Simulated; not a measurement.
**H₂SO₄: field gradients at two levels of theory**

Cell: a Materials Project structure (computed, not necessarily an observed phase), atoms as given.

Space group C2 (No. 5); a = 8.1981, b = 4.5877, c = 9.0677 Å, β = 116.79°.

| site | Wyckoff | site symmetry | x | y | z |
| --- | --- | --- | --- | --- | --- |
| H1 | 4c | 1 | 0.6233 | 0.8661 | 0.8874 |
| H3 | 4c | 1 | 0.2380 | 0.1305 | 0.6099 |
| S5 | 2b | 2 | 0.5000 | 0.3611 | 0.5000 |
| S6 | 2a | 2 | 0.5000 | 0.5945 | 0.0000 |
| O7 | 4c | 1 | 0.4115 | 0.1996 | 0.5781 |
| O9 | 4c | 1 | 0.4987 | 0.7961 | 0.8641 |
| O11 | 4c | 1 | 0.1365 | 0.0622 | 0.6340 |
| O13 | 4c | 1 | 0.8335 | 0.9333 | 0.9256 |

One atom of each set is listed; the run and its k-mesh use a cell of 14 atoms with edges of 4.70, 4.70, 9.07 Å.

First run. Method: Kohn–Sham DFT, PBE, plane waves and PAW, scalar-relativistic, 420 eV cutoff, Γ-centred 6×6×3 k-points, Fermi–Dirac smearing 0.02 eV.

```json
{"site": "H1", "V_zz (10²¹ V/m²)": "2.97", "η": "0.14"}
{"site": "H3", "V_zz (10²¹ V/m²)": "2.91", "η": "0.13"}
{"site": "S5", "V_zz (10²¹ V/m²)": "-4.84", "η": "0.64"}
{"site": "S6", "V_zz (10²¹ V/m²)": "-4.97", "η": "0.64"}
{"site": "O7", "V_zz (10²¹ V/m²)": "12.66", "η": "0.06"}
{"site": "O9", "V_zz (10²¹ V/m²)": "14.88", "η": "0.78"}
{"site": "O11", "V_zz (10²¹ V/m²)": "14.90", "η": "0.75"}
{"site": "O13", "V_zz (10²¹ V/m²)": "12.61", "η": "0.06"}
```

Second run. The same atoms and settings, except that the functional is r2SCAN and the cutoff is 500 eV.

(1) Given the first result, estimate the second.

Answers

(1) 

```csv
site,V_zz,η,change of V_zz
H1,2.88,0.15,-0.09
H3,2.81,0.14,-0.10
S5,-5.14,0.63,-0.30
S6,-5.29,0.63,-0.32
O7,13.00,0.06,+0.34
O9,15.29,0.78,+0.41
O11,15.32,0.76,+0.42
O13,12.93,0.06,+0.32
```

The largest change of V_zz is on O11, from 14.90 to 15.32. In per cent, |V_zz| changes by -3 on H, +6 on S, +3 on O (all sites that start above 0.5).

For the first run: At this cell the PBE pressure is 6 GPa, so with PBE the cell would grow if it were relaxed. The entry's cell may itself be off. The largest force is 1.2 eV/Å, so the atoms aren't at the calculated equilibrium and relaxing them would move these values.
For the second run: The largest force is 0.4 eV/Å, so the atoms aren't at the calculated equilibrium and relaxing them would move these values.

Cost: of two timed runs behind this (inputs of 14 atoms), the shorter took 33 s of wall time and the longer 67 s, on one thread of Arm Neoverse V1. Launch command: `dft run input.yaml --threads 1 --pin off --max-ram 2560MiB --backend cpu --events-out ev --progress --plain --runs-dir out`. The hosts were shared, and the program was a development build.
